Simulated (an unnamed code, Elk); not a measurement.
MnHg: near-edge spectrum at the Mn L2,3 edge

```xyz
2
Lattice="3.2880 0.0000 0.0000 0.0000 3.2880 0.0000 0.0000 0.0000 3.3130" Properties=species:S:1:pos:R:3 pbc="T T T"
Mn    1.6440    1.6440    1.6565
Hg    0.0000    0.0000    0.0000
```

Atom numbers follow the list: Mn1, Hg2.

The cell is COD entry 1522568, as deposited and not checked against the literature; nothing was relaxed.

Runs of this kind can end on a higher state of the open shell or of the magnetic order, so this needn't be the ground state of the method.

Computed with Elk 11.2.3 with local patches, DFT, PBE, all-electron APW+lo, Dirac cores, scalar-relativistic bands with second-variational spin-orbit coupling.

Sampling and basis: a Γ-centred 10×10×10 k mesh, Fermi–Dirac smearing of 0.272 eV, R·Kmax = 8 on the mean sphere radius, lmax = 10, spin-polarised from start moments Mn1 up, magnetisation along z, ending with a spin moment of 3.76 μB in the cell; the unnamed code's LAPW agrees with Elk's plain run of this crystal in finding no gap and within 0.2 μB a magnetic atom in the moment (where the two part, Elk's levels and gaps are left out); Elk's second-variational spin–orbit coupling lacks p1/2 local orbitals, so p splittings of heavy atoms come out low, by 10 to 20 %.

The Mn 2p shell is put among the bands by a local orbital, and Im ε is summed over dipole transitions between independent particles: no core hole and no many-body shifts, Lorentzian width 0.27 eV, then smoothed by a Gaussian of σ = 0.45 eV. The mean is that of the xx, yy and zz components. Energies count from the threshold (the core level to the lowest empty state), 619 eV on the Kohn–Sham scale; measured edges lie higher. Transitions from the deeper spin–orbit partner start 10.8 eV higher, and overlap the range shown. Heights depend on the basis, and the smearing of the occupations adds weight just under the threshold. Peak positions grow less certain, by 1 to 2 eV, past some 12 eV over an onset, and fine ripples come from the finite k mesh.

Problem. Where do the distinct peaks (prominence of 5 units or more within the range shown) of the orientation-averaged spectrum lie (height, with the largest as 100)?

Solution. 1.6 eV (100), 12.1 eV (51).

Problem. Tabulate the spectrum, scaled to 100 at the maximum of the mean.

Solution. 
```csv
E − threshold (eV),mean,E ∥ x,E ∥ y,E ∥ z
-1.3,5,5,5,4
-0.7,10,10,10,9
-0.1,26,27,27,25
0.5,58,57,57,60
1.2,92,91,91,94
1.8,98,100,100,95
2.4,76,76,76,77
3.0,50,49,49,52
3.7,33,33,33,34
4.3,25,25,25,24
4.9,19,19,19,19
5.6,16,16,16,16
6.2,15,15,15,15
6.8,14,14,14,14
7.4,13,13,13,13
8.1,12,13,13,12
8.7,12,12,12,12
9.3,12,12,12,12
9.9,14,15,15,14
10.6,22,22,22,21
11.2,36,36,36,36
11.8,49,49,49,50
12.5,50,51,51,48
13.1,40,40,40,38
13.7,28,27,27,30
14.3,20,20,20,21
15.0,16,16,16,16
15.6,14,14,14,14
16.2,13,13,13,13
16.8,12,12,12,13
17.5,13,13,13,13
```

Wall times with 2 atoms in the input: unnamed code, 2.6 min, on one thread (processor not recorded). The unnamed code was a development build.
